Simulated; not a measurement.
# Perturbing LiH2ClO

Base: a COD entry whose atoms were relaxed with PBE, the cell held.

Space group Cmcm (No. 63); a = 7.5835, b = 7.6807, c = 7.6235 Å.

```csv
site,Wyckoff,site symmetry,x,y,z
Li1,4c,m2m,0.5000,0.8209,0.2500
Li3,4a,2/m..,0.0000,0.0000,0.5000
H,16h,1,0.6012,0.8165,0.5716
Cl,8g,..m,0.2396,0.0288,0.2500
O,8f,m..,0.5000,0.7662,0.5072
```

One atom of each set is listed; the run and its k-mesh use a cell of 20 atoms with edges of 5.40, 5.40, 7.62 Å.

Method: Kohn–Sham DFT, PBE, plane waves and PAW, scalar-relativistic, 420 eV cutoff, Γ-centred 4×4×3 k-points, Fermi–Dirac smearing 0.02 eV.

(1) Variant: atom 14 (Cl) replaced by Br, ions relaxed, the cell held. What happens to the gradients (10²¹ V/m²)?

Answers

(1) 

```csv
site,atoms alike,V_zz base,η base,V_zz variant,η variant
Li1,1,-0.23,0.12,-0.24,0.15
Li2,1,-0.23,0.12,-0.21,0.12
Li3,2,-0.20,0.12,-0.21,0.13
H5,2,3.40,0.13,3.38,0.13
H6,2,3.40,0.13,3.45,0.13
H7,2,3.40,0.13,3.40,0.13
H8,2,3.40,0.13,3.40,0.12
Cl13,1,-1.11,0.71,-1.21,0.98
Cl14,1,-1.11,0.71,Br -1.19,0.73
Cl15,1,-1.11,0.71,-0.75,0.28
Cl16,1,-1.11,0.71,1.37,0.65
O17,2,-13.40,0.75,-13.36,0.74
O18,2,-13.40,0.75,-13.45,0.75
```

The largest change of V_zz along a kept axis among the elements kept is on Cl15, from -1.11 to -0.75. The whole tensor moves most on O18, by 1.45 along its most changed direction. In per cent, |V_zz| changes by -1 to +2 on H, -32 to +9 on Cl, 0 on O (all sites that start above 0.5, bar those whose gradient vanishes or changes sign or whose main axis turns by over 40°). Where |V_zz| stays above 0.1 and the axes keep their order, η moves most on Cl13, from 0.71 to 0.98. On Cl15 V_xx and V_yy change places (or their axes turn by over 50°), so the two values of η hide a larger change. On Cl16 the largest principal value lies along another axis in the second run, so the two V_zz can't be compared directly. The number of symmetry-distinct sites goes from 5 to 13.

The Br atoms stand 5.40 Å apart, so this is an ordered compound, not a dilute alloy. The relaxation keeps the symmetry of the start, which can hold atoms on axes and η at zero.

With these PAW files V_zz is typically within 2 to 3 % of all-electron values, but misses above 10 % occur on Li. The lattice is static: at room temperature water may turn and average the couplings of its hydrogen.

Time and hardware: of two timed runs behind this (inputs of 20 atoms), the shorter needed 39 s of wall time and the longer 81 s, on one thread of Intel Xeon Platinum 8488C (Sapphire Rapids). Launch command: `dft run input.yaml --threads 1 --pin off --max-ram 3072MiB --backend cpu --events-out ev --progress --plain --runs-dir out`. The hosts were shared, and the program was a development build.
